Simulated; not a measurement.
**ZnAg: one input, then a changed one**

The cell is COD entry 9008800, as deposited and not checked against the literature; nothing was relaxed.

First run: DFT, PBE, all-electron LAPW, scalar-relativistic.

Command: `dft run input.yaml --threads 1 --pin off --max-ram 2048MiB --backend cpu --events-out ev --progress --plain --runs-dir out` The run took 13 s on 1 thread of Arm Neoverse V1, with other jobs on the host, peak memory 0.31 GiB.

```yaml
crystal:
  lattice:
    - [3.156, 0.0, 0.0]
    - [0.0, 3.156, 0.0]
    - [0.0, 0.0, 3.156]
  atoms:
    - { symbol: Zn, position: [0.5, 0.5, 0.5] }
    - { symbol: Ag, position: [0.0, 0.0, 0.0] }
kpoints:
  mp_grid: { grid: [12, 12, 12] }
scf:
  occupations: { method: fermi_dirac, width: 0.03 }
hamiltonian:
  xc: pbe
  pseudopotentials: { kind: all_electron, lapw: { basis_error: 0.01 } }
output:
  forces: true
  stress: true
  eigenvalues: true
```

Result: converged; pressure 2.71 GPa; 9 SCF iterations.

The input is then changed:

```diff
@@ -14,4 +14,5 @@
   xc: pbe
   pseudopotentials: { kind: all_electron, lapw: { basis_error: 0.01 } }
+  hubbard: { sites: [{ species: Ag, l: d, u_eff: 2.0 }], double_counting: fll }
 output:
   forces: true
```

Q: Predict the outcome of the changed run.

A: It converged; pressure 3.31 GPa; 9 SCF iterations.
